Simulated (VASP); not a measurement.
# AgBr: convergence, self-consistent run

AgBr, Fm-3m (no. 225), 2 atoms in the cell. HSE06; PAW potentials Ag, Br (PBE set). VASP 6.6.1.

Wanted: energy within 0.2 meV/atom; levels at the zone centre within 0.003 eV.

What the run is for: comparing ways to start; Accuracy asked: tight.

Levels at the zone centre: counted from the valence top at that point.

POSCAR:
```
AgBr
1.0
    0.0000000000      2.8701500000      2.8701500000
    2.8701500000      0.0000000000      2.8701500000
    2.8701500000      2.8701500000      0.0000000000
Ag Br
1 1
Direct
    0.0000000000      0.0000000000      0.0000000000
    0.5000000000      0.5000000000      0.5000000000
```

## How the run starts (with a second run first, the time holds both)

| How the run starts (with a second run first, the time holds both) | Energy less reference (meV/atom) | Levels at the zone centre, largest deviation (eV) | Time (s) |
|---|---|---|---|
| from scratch: 17 SCF iterations | 0.00 | 0.0000 | 277 |
| PBE orbitals (WAVECAR): 11 + 7 SCF iterations | 0.00 | 0.0000 | 204 |
| PBE density (CHGCAR): 11 + 12 SCF iterations | 0.00 | 0.0004 | 193 |
| loose PBE orbitals: 8 + 7 SCF iterations | 0.00 | 0.0001 | 166 |
| coarse exchange grid first: 11 + 4 + 5 SCF iterations | 0.00 | 0.0001 | 148 |

## Question

For each series: keep the first row unless others stay within half of the tolerance and take at least 30 % less time, and then take the fastest.

## Answer

- How the run starts (with a second run first, the time holds both): coarse exchange grid first: 11 + 4 + 5 SCF iterations

## All choices together

| Input | Energy less reference (meV/atom) | Levels at the zone centre, largest deviation (eV) | Time (s) |
|---|---|---|---|
| chosen settings | 0.00 | 0.0001 | 148 |
| reference settings throughout | 0.00 | 0.0000 | 277 |

The tolerance is met.

Values of the reference run: Levels at the zone centre: 0, 0, 3.871 eV from the valence top at Gamma.

## The input

INCAR.step1:
```
SYSTEM = AgBr
ISMEAR   = 0              ! smearing method
SIGMA    = 0.03           ! smearing width, eV
LWAVE    = .TRUE.         ! write WAVECAR
LCHARG   = .TRUE.         ! write CHGCAR
ISIF     = 2              ! what is computed and relaxed
PREC     = Accurate       ! precision mode
LASPH    = .TRUE.         ! aspherical terms in the spheres
LREAL    = .FALSE.        ! projectors in reciprocal space
ALGO     = Normal         ! electronic algorithm
EDIFF    = 1E-5           ! SCF threshold, eV
NELM     = 120            ! most SCF steps
GGA_COMPAT= .FALSE.      
ENCUT    = 400            ! plane-wave cutoff, eV
EFERMI   = MIDGAP       
GGA      = PE             ! functional
```

INCAR.step2, as INCAR.step1 but for:
```
- EDIFF = 1E-5
+ LHFCALC = .TRUE.
+ HFSCREEN = 0.2
+ EDIFF = 1E-4
+ PRECFOCK = Fast
+ ISTART = 1
+ NKRED = 2
```

INCAR.step3, as INCAR.step2 but for:
```
- LWAVE = .TRUE.
- LCHARG = .TRUE.
- EDIFF = 1E-4
- PRECFOCK = Fast
- NKRED = 2
+ LWAVE = .FALSE.
+ LCHARG = .FALSE.
+ EDIFF = 1E-6
+ PRECFOCK = Normal
```

KPOINTS:
```
k-points
0
Gamma
  4 4 4
```

Commands (each step's output is kept before the next begins):
```
cat potpaw_PBE.64/Ag/POTCAR potpaw_PBE.64/Br/POTCAR > POTCAR
cp INCAR.step1 INCAR
mpirun -np 1 vasp_std > vasp.out
cp INCAR.step2 INCAR
mpirun -np 1 vasp_std > vasp.out
cp INCAR.step3 INCAR
mpirun -np 1 vasp_std > vasp.out
```

The chosen input took VASP 6.6.1 148 s on 1 core (Intel Xeon Platinum 8124M @ 3.00GHz (Skylake/Cascade Lake)), a shared host.
